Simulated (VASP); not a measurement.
LuAs:

```xyz
2
Lattice="0.0000 2.8382 2.8382 2.8382 0.0000 2.8382 2.8382 2.8382 0.0000" Properties=species:S:1:pos:R:3 pbc="T T T"
Lu    2.8382    2.8382    2.8382
As    0.0000    0.0000    0.0000
```

The cell is a database's computed one.

Program: VASP 6.6.1. Alike in all runs: potentials or basis VASP PAW PBE potentials, release 64 (Lu, As); no spin polarisation; cell as given; k mesh 8 × 8 × 8; cutoff (eV) 520.

**Question.** Order these runs on this cell by their pressure, lowest first.
A. level PBE; smearing gaussian 0.012 eV
B. level MS2; smearing fermi-dirac 0.05 eV
C. level revTPSS; smearing fermi-dirac 0.05 eV

**Answer.** C (-11.1 GPa), B (-2.4 GPa), A (1.3 GPa).

Caveats: the PAW data sets were made with another functional, which shifts forces and pressure a little (some runs).

Timing: 3 timed runs behind this (inputs of 2 atoms) needed 57 s to 13 min of wall time each, on one MPI rank of Intel Xeon Platinum 8375C (Ice Lake). The hosts were shared with other jobs, which can slow a run.
